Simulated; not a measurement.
This script for an equation of state with a fit of CaSb2, space group P2_1/m with the program, Python API holds a mistake.

Script `eos_casb2.py`:
```python
"""Energy against volume for CaSb2, with a fit."""

import warnings

import dft as az
import numpy as np
from pymatgen.analysis.eos import EOS

FUNCTIONAL = "PBEsol"
CUTOFF = 500
MESH = (6, 6, 4)

vectors0 = np.array([
    [4.69673, 0.0, 0.0],
    [0.0, 4.2708, 0.0],
    [-2.0293, 0.0, 8.7693],
])
sites = [
    ("Ca", (0.40929, 0.25, 0.28778)),
    ("Ca", (0.59071, 0.75, 0.71222)),
    ("Sb", (0.80039, 0.25, 0.01947)),
    ("Sb", (0.19961, 0.75, 0.98053)),
    ("Sb", (0.04999, 0.25, 0.61697)),
    ("Sb", (0.95001, 0.75, 0.38303)),
]


def make_crystal(cell):
    crystal = az.Crystal(lattice=az.Lattice.of(cell))
    for symbol, position in sites:
        crystal = crystal.atom(symbol, position)
    return crystal

warnings.simplefilter("ignore", az.DeckWarning)

# scale the volume, keep shape and fractions
volumes, energies = [], []
for scale in np.linspace(0.9, 1.1, 9):
    cell = vectors0 * scale ** (1 / 3)
    calculation = (
        make_crystal(cell).calculation()
        .functional(FUNCTIONAL)
        .occupations(az.OccupationsMethod.FIXED)
        .basis(CUTOFF)
        .kpoints(*MESH)
    )
    r = calculation.run().report
    volumes.append(abs(np.linalg.det(cell)) / len(sites))
    energies.append(r["free_energy_ev"] / len(sites))
    print(f"V = {volumes[-1]:8.4f} A^3/atom  F = {energies[-1]:.5f} eV/atom")

for form in ["birch_murnaghan"]:
    fit = EOS(eos_name=form).fit(volumes, energies)
    print(f"{form:18s} V0 {fit.v0:8.4f} A^3/atom  B0 {fit.b0_GPa:7.1f} GPa  B1 {fit.b1:5.2f}")
```

```console
$ python eos_casb2.py
RunWarning: iter 1: σ=0 fill of 40 bands saw a band overlap (occupied 11.1501 eV > unoccupied 10.6881 eV) — on an unconverged iterate often a transient of an unconverged empty band; one that stands at the close is told there (band_overlap_at_count); if the run fails to converge, the spectrum is likely genuinely metallic at σ=0 — use a smearing of finite width or the tetrahedron method (which not every kind of run takes: see the entry of scf.occupations.method in the input reference), with at least one empty band (raise scf.n_extra_bands, or leave it out; where the count is already the smallest k-point's plane-wave count, raise basis.ecutwfc first)
RunWarning: a fill by count may have filled part of one level: at k-index 44 the highest filled band, 10.635758 eV, and the lowest empty band, 10.636197 eV, stand 4.387e-4 eV apart, within the solve's uncertainty, 5.244e-4 eV. If they are one level, whatever splits it, however little, can move the result. A smearing (`scf.occupations.method` with a `width`) well over the split that the run's distortions make, where the deck can take one, can fill the level evenly. On an open shell (a free atom, a radical) an even fill, a smearing's or one that the run's symmetry operations hold, can lie tenths of an eV above a state that splits the level, and an energy difference taken against it is then off by as much. To look for that state on an open shell, re-run with `crystal.symmetry.detect: false`, without `crystal.symmetry.time_reversal: true` (on a non-collinear deck from a starting moment too), where the deck allows it, and compare the energies; that run can end on one of several states, or fail to converge. If the gap is true, a tighter SCF threshold (`scf.convergence.dr2_threshold`, or `saddle.dr2_threshold`, `phonons.dr2_threshold` by `fd` or `hamiltonian.hubbard.lr.dr2_threshold` [...]
RunWarning: the bands overlap at the fill by count (40 filled at each k-point of a channel): the highest filled level, 11.179644 eV at k-index 2, stands 0.5434 eV over the lowest empty one, 10.636197 eV at k-index 44, so that a fill of the lowest levels lies lower and no gap is reported. A metal, or a carrier in a host's bands, wants a smearing of finite width or the tetrahedron method (`scf.occupations.method`). A defect's level that its images broaden is meant whole, and this fill is then the right one; a shifted mesh or single k-points narrow the overlap
V =  26.3852 A^3/atom  F = -4870.59745 eV/atom
Traceback (most recent call last):
  File "eos_casb2.py", line 47, in <module>
    r = calculation.run().report
        ~~~~~~~~~~~~~~~^^
  ...
dft.NonConvergedError: did not converge after 100 iterations: dr2 = 3.40e-5 (threshold 1.00e-7), under the density mixer `msr1`, which `scf.mixing.algorithm: auto` chose by the deck's other keys (type `scf.mixing.algorithm: msr1` to keep it); at k-index 45, counted from 0 in this SCF's own list of k-points, the highest band that the last eigensolve's fill by count filled, 10.527858 eV, and the lowest that it left empty, 10.528100 eV, lay 2.425e-4 eV apart, the closest at any k-point: where those lie closer than the levels still move from one iteration to the next, and no symmetry of the run holds them equal, such a fill need not settle, and opposed starting moments at zero total moment, or else a narrow smearing, may settle it (`scf.occupations.method`, Limitations, in the input reference); raise `scf.max_iter`, which need not help a stalled SCF, or adjust the mixing (`scf.mixing`) or, under a smearing, its width (`scf.occupations.width`, in either direction: another width is another result); this SCF holds its density and magnetisation to the symmetry operations that it keeps, and cannot end on a state that breaks one of them: if the state sought breaks one, re-run with [...]
```
(Warnings from the package without file and line, shortened, repeats left out; library frames cut from the traceback.)

Find the fault and give the corrected script.

The fault: fixed occupations, though the bands overlap at this level of theory. Mended:

```diff
--- before
+++ after
@@ -9,2 +9,4 @@
 FUNCTIONAL = "PBEsol"
+FILLING = "fermi_dirac"
+WIDTH_EV = 0.1
 CUTOFF = 500
@@ -42,3 +44,3 @@
         .functional(FUNCTIONAL)
-        .occupations(az.OccupationsMethod.FIXED)
+        .occupations(FILLING, width=WIDTH_EV)
         .basis(CUTOFF)
```

The mended script runs so:

```console
$ python eos_casb2.py
V =  26.3852 A^3/atom  F = -4870.60644 eV/atom
V =  27.1182 A^3/atom  F = -4870.61863 eV/atom
V =  27.8511 A^3/atom  F = -4870.62372 eV/atom
V =  28.5840 A^3/atom  F = -4870.62262 eV/atom
V =  29.3169 A^3/atom  F = -4870.61611 eV/atom
V =  30.0499 A^3/atom  F = -4870.60487 eV/atom
V =  30.7828 A^3/atom  F = -4870.58950 eV/atom
V =  31.5157 A^3/atom  F = -4870.57053 eV/atom
V =  32.2486 A^3/atom  F = -4870.54841 eV/atom
birch_murnaghan    V0  28.0752 A^3/atom  B0    49.7 GPa  B1  4.20
```

Notes:
- Absolute energies stand on the zero of these potentials, so only differences at equal settings mean something.
- Shape and fractional positions are held along the curve, so the bulk modulus is an upper value where they are free to relax, by a factor of two or more in layered or hydrogen-bonded cells.
- This cell is a computed structure, which may not be the phase found in nature.
- The whole script took 3.8 min on 1 thread of Arm Neoverse V1, on a shared host, peak memory 0.83 GiB.
